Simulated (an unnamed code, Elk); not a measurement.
Core levels of LiPt

```
CELL_PARAMETERS angstrom
2.72800 0.00000 0.00000
-1.36400 2.36252 0.00000
0.00000 0.00000 4.22600
ATOMIC_POSITIONS crystal
Li 0.00000 0.00000 0.50000
Pt 0.66667 0.33333 0.00000
```

Atoms are numbered in the order listed.

The cell is COD entry 1523302, as deposited and not checked against the literature; nothing was relaxed.

Spin polarisation is left out, and whether a magnetic state lies lower isn't shown here.

These are results of DFT, PBE, all-electron APW+lo, Dirac cores, scalar-relativistic bands in Elk 11.2.3 with local patches, not measurements.

The runs use a Γ-centred 12×12×7 k mesh, Fermi–Dirac smearing of 0.0544 eV, R·Kmax = 8 on the mean sphere radius, lmax = 10, no spin polarisation; the unnamed code's LAPW agrees with Elk's plain run of this crystal in finding no gap (where the two part, Elk's levels and gaps are left out).

Levels are Kohn–Sham eigenvalues in eV below the Fermi level. Cores are solved by the Dirac equation on point nuclei, without Breit or QED terms; the bands are scalar-relativistic. These are initial-state values: measured binding energies are usually larger (except deep s levels of the heaviest atoms), while splittings and shifts carry over better.

Pt2 (sphere radius 2.37 bohr, 76.07 e inside): 1s 78313.0, 2s 13744.8, 2p1/2 13171.4, 2p3/2 11442.2, 3s 3226.2, 3p1/2 2969.4, 3p3/2 2589.2, 3d3/2 2162.4, 3d5/2 2080.5, 4s 691.03, 4p1/2 582.10, 4p3/2 491.56, 4d3/2 313.40, 4d5/2 296.56, 5s 98.49

What are the spin–orbit splittings of the core shells of Pt2?

2p 1729.2 eV, 3p 380.2 eV, 3d 81.9 eV, 4p 90.5 eV, 4d 16.8 eV.

Shifts from these values (positive: deeper below the Fermi level) under changes of the run:

```tsv
change	Pt2 1s (eV)	Pt2 5s (eV)
volume scaled by 1.06	-0.16	?
volume scaled by 1.03	-0.08	-0.10
functional PBEsol	-27.77	+0.04
volume scaled by 0.97	+0.09	+0.11
functional LDA	-63.60	+0.11
volume scaled by 0.9405	?	+0.22
```

What belongs in the row "volume scaled by 1.06", column "Pt2 5s (eV)"?

-0.20.

Give the missing entry: row "volume scaled by 0.9405", column "Pt2 1s (eV)".

+0.17.

Wall time of the runs with 2 atoms in the input: unnamed code, 2.6 min. They ran on one thread of Arm Neoverse N1 (where recorded). Each time covers all that its run computed. Some hosts were shared, so the times are rough. The unnamed code was a development build.
